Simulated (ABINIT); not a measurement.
The system is Eu.

```
Eu
1.0
    -2.30300    2.30300    2.30300
     2.30300   -2.30300    2.30300
     2.30300    2.30300   -2.30300
Eu
1
Direct
  0.00000 0.00000 0.00000
```

- Program: ABINIT 10.8.3 (patched build)
- Task: relaxation of cell and atoms
- Functional: PBE
- Potentials or basis: PseudoDojo NC SR PBE v0.4 lanthanides 3+ (4f in core; v0.4.1 standard for the other elements)
- Cutoff: 680 eV
- k mesh: 6 × 6 × 6
- Occupations: fermi-dirac, width 0.05 eV
- Spin: collinear spin, ferromagnetic start
- Starting moments: [7.0] μB

At the start: pressure -7.4 GPa; volume 48.86 Å³/atom.

Q: Where does the relaxation end?

A: Over 7 steps the energy falls by 480.9 meV/atom and the volume is 33.14 Å³/atom (-32.2 %); space group Im-3m (No. 229, to 0.05 Å); moment 0.39 μB per cell.

The path:
| step | energy change (eV) | largest force (eV/Å) | pressure (GPa) | volume (Å³) |
| --- | --- | --- | --- | --- |
| 1 | 0.0000 | 0.0000 | -7.41 | 48.86 |
| 2 | -0.0503 | 0.0000 | -7.24 | 47.76 |
| 3 | -0.3679 | 0.0000 | 8.22 | 28.04 |
| 4 | -0.4683 | 0.0000 | -1.98 | 35.10 |
| 5 | -0.4807 | 0.0000 | -0.25 | 33.37 |
| 6 | -0.4809 | 0.0000 | 0.01 | 33.13 |
| 7 | -0.4809 | 0.0000 | 0.00 | 33.14 |

Final structure:
```
Eu
1.0
    -2.02355    2.02355    2.02355
     2.02355   -2.02355    2.02355
     2.02355    2.02355   -2.02355
Eu
1
Direct
  0.00000 0.00000 0.00000
```

Caveat: the electronic state changed during the relaxation; the volume moved by over 15 %; the volume moved by -32 % from the deposited cell, more than functionals usually miss.

Cost: the PBE cell relaxation behind this needed 3.6 min of wall time on one thread of Arm Neoverse V2. Launch command: `abinit run.abi > log 2>&1`. The host was shared, so the time is rough.
